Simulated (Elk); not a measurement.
Li in Elk: convergence with k mesh

Crystal: Li.

```
CELL_PARAMETERS angstrom
-1.75465 1.75465 1.75465
1.75465 -1.75465 1.75465
1.75465 1.75465 -1.75465
ATOMIC_POSITIONS crystal
Li 0.00000 0.00000 0.00000
```

- Program: Elk 11.2.3 (patched build)
- Task: convergence study
- Functional: PBE
- Potentials or basis: APW+lo
- rgkmax: 8
- k mesh: 2 × 2 × 2
- Occupations: fermi-dirac, width 0.05 eV
- Spin: no spin polarisation

These are the settings of the first run; the series varies k mesh, with any setting tied to it.

Hardware: 4 threads of Arm Neoverse V2 (shared host).

The values tried are 2 × 2 × 2, 4 × 4 × 4, 6 × 6 × 6, 7 × 7 × 7, 9 × 9 × 9, 11 × 11 × 11, 13 × 13 × 13, 16 × 16 × 16, loosest first. From which on does the energy stay within 1 meV/atom of the tightest run that finished?

From 13 × 13 × 13 on.

```
      k mesh  energy less the tightest run, at zero smearing (meV/atom)  SCF cycles  CPU time (s)  peak memory (GiB)
   2 × 2 × 2                                                     656.63          14           1.5               0.06
   4 × 4 × 4                                                     135.76          14           2.4               0.07
   6 × 6 × 6                                                      36.70          14           3.6               0.07
   7 × 7 × 7                                                      -1.25          14           4.2               0.07
   9 × 9 × 9                                                      -2.62          14           6.8               0.07
11 × 11 × 11                                                      -3.14          14            10               0.07
13 × 13 × 13                                                      -0.60          14            15               0.08
16 × 16 × 16                                                       0.00          14            25               0.09
```

Meshes of other sizes hit other points, so gaps and Fermi surfaces needn't settle smoothly. The tightest run that finished is the yardstick and may itself not be fully converged.
